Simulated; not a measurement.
**K2Te: excitons and shallow donors from band masses and screening**

Theory: DFT PBE, scalar-relativistic, plane waves, PAW.

Cutoff 420 eV; k points 6×6×6 on the computed 3-atom cell (Γ-centred); Gaussian smearing, width 0.02 eV; no spin polarisation.

Relaxed cell: Fm-3m, a = 8.230 Å, b = 8.230 Å, c = 8.230 Å, α = 90.00°, β = 90.00°, γ = 90.00°, 3 atoms in the primitive cell. Whether it is the stable form of this composition wasn't checked.

The calculation gives a Kohn–Sham gap of 2.14 eV, an electron mass of 0.301 mₑ and a hole mass of 2.5 mₑ (harmonic means over x, y, z and over the bands degenerate at each edge), and ε∞ = 4.01 (independent particles, mean of the diagonal).

Q: Estimate the binding energy and radius of a Wannier–Mott exciton and of a shallow donor, and say whether the hydrogenic model can hold.

A: The reduced mass is μ = mₙmₕ/(mₙ + mₕ) = 0.269 mₑ, with mₙ and mₕ the band masses. With E_b = 13.606 eV × μ/ε² and a = 0.529 Å × ε/μ (μ in mₑ) the exciton has E_b = 228 meV and a = 7.9 Å. For a donor μ is the electron mass: 255 meV and 7.0 Å. The radius isn't large against the shortest lattice vector (5.82 Å), so the continuum picture is doubtful and the numbers are only a scale. In a polar crystal the ions screen too, so a state bound more weakly than an optical phonon feels the larger static constant, which lowers the energy and widens the orbit. The other way, the small Kohn–Sham gap and the missing local fields make ε∞ too large and the masses tend to be too light, which underbinds. The edges lie at different points of the zone, so the exciton is indirect.

Spin-orbit coupling is left out, which matters for the bands of heavy elements.

Cost: 4 runs of about 1.3 core-minutes in all, on Intel Xeon Platinum 8259CL (Skylake/Cascade Lake) (shared hosts).